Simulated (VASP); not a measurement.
The system is WO3.

```
W O
1.0
     5.30310    0.00000    0.00000
     0.00000    5.30310    0.00000
     0.00000    0.00000    3.93480
W O
2 6
Cartesian
  0.0000 2.6515 0.2613
  2.6515 0.0000 3.6735
  0.0000 2.6515 1.9910
  2.6515 0.0000 1.9438
  1.3258 1.3258 0.0000
  3.9773 1.3258 0.0000
  3.9773 3.9773 0.0000
  1.3258 3.9773 0.0000
```

| Item | Value |
| --- | --- |
| Program | VASP 6.6.1 |
| Task | relaxation of cell and atoms |
| Functional | revPBE |
| Dispersion | D3 |
| Potentials or basis | VASP PAW PBE potentials, release 64 (W_sv, O) |
| Cutoff | 600 eV |
| k mesh | 5 × 5 × 7 |
| Occupations | fermi-dirac, width 0.05 eV |
| Spin | no spin polarisation |

At the start: pressure 10.6 GPa; volume 13.83 Å³/atom.

**Question.** How do energy, volume and symmetry change on relaxing?

**Answer.** Over 24 steps the energy falls by 52.7 meV/atom and the volume is 14.34 Å³/atom (+3.6 %); space group P4/nmm (No. 129, to 0.05 Å).

Step by step:
| step | energy change (eV) | largest force (eV/Å) | pressure (GPa) | volume (Å³) |
| --- | --- | --- | --- | --- |
| 1 | 0.0000 | 1.3644 | 10.56 | 110.66 |
| 2 | 0.8107 | 3.3114 | -19.56 | 125.89 |
| 3 | -0.3683 | 1.7314 | 3.38 | 115.06 |
| 4 | 0.2754 | 0.6280 | -15.50 | 126.81 |
| 5 | -0.3681 | 0.8005 | -5.30 | 116.96 |
| 6 | -0.3799 | 0.8303 | -4.20 | 116.32 |
| 7 | -0.3844 | 1.0680 | -1.39 | 115.51 |
| 8 | -0.3849 | 0.9097 | -2.73 | 115.78 |
| 9 | -0.2627 | 2.4800 | 5.69 | 113.40 |
| 10 | -0.4142 | 0.1020 | -0.26 | 115.00 |
| 11 | -0.4142 | 0.0827 | -0.21 | 114.99 |
| 12 | -0.4189 | 0.1244 | 0.50 | 114.68 |
| 13 | -0.4193 | 0.1401 | 0.77 | 114.57 |
| 14 | -0.4200 | 0.0508 | -0.64 | 115.12 |
| 15 | -0.4205 | 0.0677 | -0.17 | 114.88 |
| 16 | -0.4209 | 0.0923 | -0.02 | 114.81 |
| 17 | -0.4210 | 0.1205 | 0.06 | 114.77 |
| 18 | -0.4211 | 0.1006 | 0.06 | 114.75 |
| 19 | -0.4215 | 0.0414 | 0.06 | 114.70 |
| 20 | -0.4212 | 0.0758 | 0.04 | 114.59 |
| 21 | -0.4215 | 0.0106 | 0.05 | 114.67 |
| 22 | -0.4215 | 0.0105 | 0.01 | 114.68 |
| 23 | -0.4216 | 0.0111 | -0.04 | 114.70 |
| 24 | -0.4216 | 0.0077 | -0.03 | 114.69 |

Final structure:
```xyz
8
Lattice="5.3426 0.0000 0.0000 0.0000 5.3426 0.0000 0.0000 0.0000 4.0179" Properties=species:S:1:pos:R:3 pbc="T T T"
W     5.3426    2.6713    0.2886
W     2.6713    0.0000    3.7294
O     0.0000    2.6713    2.0474
O     2.6713    0.0000    1.9705
O     1.3356    1.3356    0.0000
O     4.0069    1.3356    0.0000
O     4.0069    4.0069    0.0000
O     1.3356    4.0069    0.0000
```

Caveat: the PAW data sets were made with another functional, which shifts forces and pressure a little.

Timing: the revPBE+D3 cell relaxation behind this (8 atoms in its input) needed 14 min (wall time) on one MPI rank of Intel Xeon 6975P-C (Granite Rapids). Launch command: `mpirun -np 1 vasp_std > vasp.out`. The host was shared, so the time is rough.
